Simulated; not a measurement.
LuNi2Si2 (ThCr2Si2-type structure)

**What was measured.** A cell as deposited of tetragonal LuNi2Si2 (space group I4/mmm), temperature not stated, from the Crystallography Open Database (1966), has a, c = 3.905, 9.495 Å and 14.48 Å³/atom.

The computed numbers are results of PBE, scalar-relativistic (collinear spin) in a plane-wave PAW code at 420 eV, 10×10×10 k-mesh, Gaussian smearing of 0.05 eV; PAW files: the program's generated set soft_2.

```
Lu Ni Si
1.0
    -1.95858    1.95858    4.75421
     1.95858   -1.95858    4.75421
     1.95858    1.95858   -4.75421
Lu Ni Si
1 2 2
Direct
  0.00000 0.00000 0.00000
  0.75000 0.25000 0.50000
  0.25000 0.75000 0.50000
  0.37509 0.37509 0.00000
  0.62491 0.62491 0.00000
```

The start was a prototype's sites filled with these elements; the Crystallography Open Database holds the compound in this structure.

Magnetic state: non-magnetic, site spin moments none.

The cell above was scaled in volume, and shape and atoms were relaxed at each volume within its symmetry. Energies are counted from the cell above.

```tsv
V (Å³/atom)	ΔE (meV/atom)	P (GPa)
13.79	21.1	8.9
14.01	10.9	6.2
14.30	2.6	2.9
14.59	0.0	0.0
14.88	?	?
15.17	9.4	-5.0
15.61	27.4	-8.2
16.05	53.4	-10.8
```

(1) Fill in the withheld row.

(2) What do the points give for the equilibrium volume, the bulk modulus and its pressure derivative (third-order Birch–Murnaghan)?

Answers:

(1) ΔE (meV/atom): 2.4, P (GPa): -2.6.

(2) V0 = 14.59 Å³/atom, B0 = 138 GPa, B0′ = 4.1.

B0·V0 = 138.4 GPa × 14.59 Å³ = 12.61 eV/atom sets the scale: near the minimum ΔE ≈ ½ B0 V0 x², with x = V/V0 − 1, and a pressure of 1.4 GPa squeezes the volume by about 1 %. At the ends of the curve: x = −5.5 % predicts 19.2 meV/atom and the run gives 21.1; x = +10.0 % predicts 62.9 meV/atom and the run gives 53.4. The curve is steeper than the parabola on the compressed side and flatter on the expanded side: the bulk modulus rises with pressure.

**Comparison.** The computed cell (3.917, 9.508 Å, 14.59 Å³/atom) differs from the database's by +0.8 % in volume, about +0.3 % in length. PBE usually overestimates volumes by a few per cent.

For elements this heavy, spin–orbit coupling would shift levels and gaps; it isn't included here. The run is a metal.

Timing: 8 of the runs behind this (inputs of 5 atoms) took 65 to 86 s of wall time each (median 74 s), on 4 threads of Arm Neoverse V1. Launch command: `dft run input.yaml --threads 4 --pin off --max-ram 8192MiB --backend cpu --events-out ev --progress --plain --runs-dir out`. The hosts were shared, and the program was a development build.
